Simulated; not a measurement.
**WO3: how the settings move a single-point run**

Aim: see which settings change the result for WO3, by how much, and at what cost.

Method: reference: DFT, HSE06, plane waves, PAW.

1 further run of the same task is left out (it didn't finish).

**1. The starting structure**

The structure is cubic, space group Pm-3m (No. 221). The conventional cell has a = 3.796 Å, b = 3.796 Å, c = 3.796 Å, α = 90.00°, β = 90.00°, γ = 90.00°. Around W (site symmetry m-3m) lie 6 O at 1.90 Å. O (site symmetry 4/mmm) is surrounded by 2 W at 1.90 Å.

Coordinates:

```
CELL_PARAMETERS angstrom
3.79643 0.00000 0.00000
0.00000 3.79643 0.00000
0.00000 0.00000 3.79643
ATOMIC_POSITIONS crystal
W 0.00000 0.00000 0.00000
O 0.00000 0.00000 0.50000
O 0.00000 0.50000 0.00000
O 0.50000 0.00000 0.00000
```

**2. Reference**

The input, input.yaml:

```yaml
crystal:
  lattice:
    - [3.7964302104, 0.0, 0.0]
    - [0.0, 3.7964302104, 0.0]
    - [0.0, 0.0, 3.7964302104]
  atoms:
    - { symbol: W, position: [0.0, 0.0, 0.0] }
    - { symbol: O, position: [0.0, 0.0, 0.5] }
    - { symbol: O, position: [0.0, 0.5, 0.0] }
    - { symbol: O, position: [0.5, 0.0, 0.0] }
kpoints:
  mp_grid: { grid: [4, 4, 4] }
hamiltonian:
  xc: hse06
scf:
  occupations: { method: fixed }
  n_extra_bands: 5
output:
  forces: true
  stress: true
  eigenvalues: true
```

Started as:

```bash
$ dft run input.yaml --threads 4 --pin off --max-ram 4608MiB --backend cpu --events-out ev --progress --plain --runs-dir out
```

Standard output, shortened:

```text
Warning: output.stress: scf.convergence.dr2_threshold = 1e-7 eV (the SCF's general default) is looser than the 4e-10 eV advised for a printed stress (1e-10 eV for each atom of the cell: 4). What an SCF threshold leaves in a stress goes as its square root, and in the free energy as the [...]
Warning: output.stress: scf.exx.energy_threshold = 1e-6 eV is looser than the 4e-8 eV advised for a stress under a hybrid functional (1e-8 eV for each atom of the cell: 4). Every SCF of the exchange loop can meet its threshold on dr2 while the loop round them stops early: no threshold on [...]
Warning: RAYON_NUM_THREADS=4 ignored (pool sized by the plan → 4); use --threads N
scf.n_extra_bands = 5 over 16 filled bands (N_el = 32.0): the run solves 21 bands
[...]
Pseudopotentials: kind: paw
Pseudopotential: W, paw, valence charge 14, recommended cutoff 420 eV (normal), W.paw
Pseudopotential: O, paw, valence charge 6, recommended cutoff 420 eV (normal), O.paw
Functional definition: HSE06
[...]
davidson cushion auto → on  (no smearing: the cushion is to keep the highest requested band from converging to the state above it; pin scf.eigensolver.cushion to override)
Crystal: 4 atoms, lattice volume = 54.718 Å³
Basis set: ecut = 420 eV, 1045 PW (Γ), exchange–correlation on 54×54×54 points (8 copies of the dense FFT grid, shifted against one another)
Bands: 21, of which v1, the nominal top of the filled ones, is band 16 counted from 1 (15 counted from 0)
Symmetry: 48 space group operations
Space group: Pm-3m (ITA 221), of the structure as read, at distance tolerance 3.8e-5 Å
k-points: 10 of 64
[...]
SCF iter   1: F=—  HF=-12088.199906 eV  |F-HF|=—  |Δ(HF+E_count)|=         —  Δρ=7.88e-3  dr2=4.17e-2  ethr=1.77e-3  ⟨swp⟩=7.1  Hψ=942  notcnv=0
[...]
SCF 1 stopped early in 4 iterations: F = -12088.191333 eV  dr2 = 1.47e-5
[...]
Frozen-core exchange: fock
[...]
SCF 2 stopped early in 6 iterations: F = -12088.011657 eV  dr2 = 1.19e-5
hybrid outer 1: dexx = +1.727e-2 eV, tail = 4.88e-5 eV
[...]
Frozen-core exchange: fock
[...]
SCF iter   5: F=-12088.011353 eV  HF=-12088.011353 eV  |F-HF|=0.00e0  |Δ(HF+E_count)|=   6.30e-9  Δρ=1.85e-7  dr2=2.83e-10  ethr=2.40e-11  ⟨swp⟩=3.1  Hψ=587  notcnv=0
[...]
hybrid outer 2: dexx = +1.102e-6 eV, tail = 1.07e-8 eV, Δε = 3.29e-3 eV (about 6.09e-5 eV left of the loop's levels)
hybrid SCF converged: 2 outer / 11 inner (+4 warm-up), last move |dexx| = 1.10e-6 eV, tail = 1.07e-8 eV
Stability not checked: this state was not tested for a lower state beside it, because the functional holds exact exchange (a hybrid, or Hartree-Fock), whose exchange loop this test does not read (fock_operator; see scf.lower_state_search)
Free energy (F): -12088.011353 eV
Frozen-core exchange: fock
[...]
E sigma→0 (E₀):  -12088.011353 eV
Fermi energy:    5.128577 eV
[...]
--- Forces (eV/Å), atoms counted from 1 ---
  atom   1  W     -0.00000000    -0.00000000    -0.00000000
  atom   2  O      0.00000000    -0.00000000    -0.00000000
  atom   3  O      0.00000000    -0.00000000     0.00000000
  atom   4  O      0.00000000    -0.00000000     0.00000000
[...]
--- Stress (GPa, compression-positive) ---
       -2.873364      -0.000000       0.000000
       -0.000000      -2.873364       0.000000
       -0.000000       0.000000      -2.873364
  P = ⅓ Tr σ = -2.8734 GPa (-28.734 kbar)
--- Band table (eV; the first three rows and the last of 10) ---
  k-point 0: bands = ["-73.3720", "-36.1244", "-36.1244", "-36.1244", "-15.0911", "-14.2678", "-14.2678", "1.7226", "1.7226", "1.7226", "3.8800", "3.8800", "3.8800", "4.0238", "4.0238", "4.0238", "6.8064", "6.8064", "6.8064", "12.1122", "12.1122"]
[...]
```

Run time: 9.9 s. Hardware: 4 threads of AMD EPYC 7R43 (Zen 3), shared host; peak memory 0.82 GiB.

**3. Changed: xc_grid 3**

Changes to input.yaml since step 2:

```diff
@@ -21 +21,3 @@
   eigenvalues: true
+basis:
+  xc_grid: 3
```

Started as:

```bash
$ dft run input.yaml --threads 4 --pin off --max-ram 4608MiB --backend cpu --events-out ev --progress --plain --runs-dir out
```

Standard output, shortened:

```text
Warning: output.stress: scf.convergence.dr2_threshold = 1e-7 eV (the SCF's general default) is looser than the 4e-10 eV advised for a printed stress (1e-10 eV for each atom of the cell: 4). What an SCF threshold leaves in a stress goes as its square root, and in the free energy as the [...]
Warning: output.stress: scf.exx.energy_threshold = 1e-6 eV is looser than the 4e-8 eV advised for a stress under a hybrid functional (1e-8 eV for each atom of the cell: 4). Every SCF of the exchange loop can meet its threshold on dr2 while the loop round them stops early: no threshold on [...]
Warning: RAYON_NUM_THREADS=4 ignored (pool sized by the plan → 4); use --threads N
scf.n_extra_bands = 5 over 16 filled bands (N_el = 32.0): the run solves 21 bands
[...]
[... 4 set-up lines as earlier in the session ...]
[...]
davidson cushion auto → on  (no smearing: the cushion is to keep the highest requested band from converging to the state above it; pin scf.eigensolver.cushion to override)
[...]
hybrid outer 2: dexx = +1.144e-6 eV, tail = 1.05e-8 eV, Δε = 3.30e-3 eV (about 5.99e-5 eV left of the loop's levels)
hybrid SCF converged: 2 outer / 11 inner (+4 warm-up), last move |dexx| = 1.14e-6 eV, tail = 1.05e-8 eV
Stability not checked: this state was not tested for a lower state beside it, because the functional holds exact exchange (a hybrid, or Hartree-Fock), whose exchange loop this test does not read (fock_operator; see scf.lower_state_search)
Free energy (F): -12088.011358 eV
Frozen-core exchange: fock
[...]
E sigma→0 (E₀):  -12088.011358 eV
Fermi energy:    5.128579 eV
[...]
--- Forces (eV/Å), atoms counted from 1 ---
  atom   1  W     -0.00000000     0.00000000    -0.00000000
  atom   2  O      0.00000000     0.00000000    -0.00000000
  atom   3  O      0.00000000    -0.00000000    -0.00000000
  atom   4  O     -0.00000000    -0.00000000     0.00000000
[...]
--- Stress (GPa, compression-positive) ---
       -2.873328      -0.000000       0.000000
       -0.000000      -2.873328       0.000000
        0.000000       0.000000      -2.873328
  P = ⅓ Tr σ = -2.8733 GPa (-28.733 kbar)
--- Band table (eV; the first three rows and the last of 10) ---
  k-point 0: bands = ["-73.3720", "-36.1244", "-36.1244", "-36.1244", "-15.0911", "-14.2678", "-14.2678", "1.7226", "1.7226", "1.7226", "3.8800", "3.8800", "3.8800", "4.0238", "4.0238", "4.0238", "6.8064", "6.8064", "6.8064", "12.1122", "12.1122"]
[...]
```

Wall time 7.9 s (4 threads of AMD EPYC 7R43 (Zen 3), shared host); peak memory 0.85 GiB.

Changing the numerical grids hardly moves the energy: 0.0 meV/atom.

**4. Comparison**

```
         run     ending  energy change  pressure (GPa)  gap (eV)  force (eV/Å)  cycles   time
   reference  converged              0            -2.9      1.68          0.00      15  9.9 s
1: xc_grid 3  converged   0.0 meV/atom            -2.9      1.68          0.00      15  7.9 s
```

Residual by cycle in the longest SCF loop of each run; runs are numbered as in the table. The quantity is the density residual dr2, in eV.

```
cycle  reference    run 1
    1      0.306    0.305
    2      0.163    0.162
    3    0.00597  0.00599
    4    0.00385  0.00388
    5     7.1e-5   7.2e-5
    6     1.2e-5   1.2e-5
```

What this shows: Changing the numerical grids hardly moves the energy: 0.0 meV/atom. The gap of the reference lacks spin-orbit coupling, though the cell holds W.
